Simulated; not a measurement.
Compressing RbVF3: a fit and a missing row

RbVF3, Pm-3m, a = 4.270 Å. The structure is a COD entry; whether it is the stable form wasn't checked. The program: PBE+U, PAW, 420 eV, Γ-centred 6×6×6 mesh on 5 atoms, Gaussian smearing 0.02 eV; U_eff V 3.25 eV; collinear spin, largest moment 2.3 μB. Symmetry fixes shape and atoms, so the cell is only scaled; pressure is positive in compression.

| V (Å³/atom) | P (GPa) |
| --- | --- |
| 13.706 | 10.84 |
| 14.173 | 7.40 |
| 14.640 | 4.51 |
| 15.108 | ? |
| 15.575 | 0.02 |
| 16.042 | -1.71 |
| 16.509 | -3.17 |
| 17.132 | -4.77 |

Q: Take V0 = 15.575 Å³/atom, count pressures from its P0 = 0.02 GPa, fit the third-order Birch–Murnaghan form to the other rows, and predict the missing pressure.

A: With the Eulerian strain f = ½[(V0/V)^(2/3) − 1] and y = (P − P0)/[3f(1 + 2f)^(5/2)], the form is the line y = B0 + 1.5 B0 (B0′ − 4) f. Rows (f, y): 0.04448, 65.5; 0.03245, 64.8; 0.02107, 64.1; -0.00975, 62.1; -0.01904, 61.5; -0.03077, 60.8. Means f = 0.006407, y = 63.133; Σ(Δf)² = 0.004634, ΣΔfΔy = 0.2927; the slope is their ratio. y = 62.73 + 63.17 f GPa, so B0 = 62.7 GPa and B0′ = 4 + 2 × (63.17)/(3 × 62.73) = 4.67. At V = 15.108, f = 0.01025, y = 63.38 and P = 2.07 GPa. The run gave 2.07 GPa, the same to the digits shown.

The state reached may not be the lowest one. The cell holds one magnetic atom, so it can only be ferromagnetic; an antiferromagnetic order may lie lower.

Symmetry holds off the tilts and polar distortions that many cubic perovskites undergo.

Cost: 8 runs of about 1.8 core-minutes in all, on Intel Xeon (Ice Lake) (shared hosts).